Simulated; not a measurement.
**LiAg: a single-point run**

The task is a single-point run on LiAg. The structure is shown as the input types it.

Method: DFT, PBEsol, PAW with the program's default frozen-core files, scalar-relativistic (as first typed).

2 further runs of the same task are left out: 2 that didn't finish.

## 1. The structure to begin with

The structure is cubic, space group Pm-3m (No. 221). The conventional cell has a = 3.123 Å, b = 3.123 Å, c = 3.123 Å, α = 90.00°, β = 90.00°, γ = 90.00°. Around Li (site symmetry m-3m) lie 8 Ag at 2.70 Å. Ag (site symmetry m-3m) is surrounded by 8 Li at 2.70 Å.

Structure file:

```cif
data_structure
_symmetry_space_group_name_H-M 'P 1'
_symmetry_Int_Tables_number 1
_cell_length_a 3.1227
_cell_length_b 3.1227
_cell_length_c 3.1227
_cell_angle_alpha 90.000
_cell_angle_beta 90.000
_cell_angle_gamma 90.000
_cell_volume 30.45
loop_
_atom_site_label
_atom_site_type_symbol
_atom_site_fract_x
_atom_site_fract_y
_atom_site_fract_z
_atom_site_occupancy
Li1 Li 0.50000 0.50000 0.50000 1
Ag1 Ag 0.00000 0.00000 0.00000 1
```

## 2. The calculation

Contents of input.yaml:

```yaml
crystal:
  lattice:
    - [3.12274033, 0.0, 0.0]
    - [0.0, 3.12274033, 0.0]
    - [0.0, 0.0, 3.12274033]
  atoms:
    - { symbol: Li, position: [0.5, 0.5, 0.5] }
    - { symbol: Ag, position: [0.0, 0.0, 0.0] }
kpoints:
  mp_grid: { grid: [10, 10, 10] }
scf:
  occupations: { method: fermi_dirac, width: 0.05 }
  max_iter: 80
hamiltonian:
  xc: pbesol
  pseudopotentials: { kind: paw }
output:
  forces: true
  stress: true
  eigenvalues: true
  efg: { contact_densities: true }
  populations: true
basis:
  ecutrho_ratio: 1
```

Launch:

```console
> dft run input.yaml --threads 1 --pin off --max-ram 2048MiB --backend cpu --events-out ev --progress --plain --runs-dir out
```

**Question.** How will this run end, and is anything wrong with its input?

This run ends as converged, with warnings (cutoff below recommended, gradients without spin orbit). Its log warns: «basis.ecutrho_ratio = 1 (ecutrho = 420 eV) is below the records' recommended 1680 eV»

The suspect setting: basis.ecutrho_ratio is 1. The density cutoff must be at least four times the energy cutoff of the waves.

To check: delete basis.ecutrho_ratio (the default then holds).

Cost: of two timed runs behind this (inputs of 2 atoms), the shorter took 2.9 s of wall time and the longer 8.7 s, on one thread of AMD EPYC 7B13 (Zen 3). The hosts were shared with other jobs. The program was a development build.
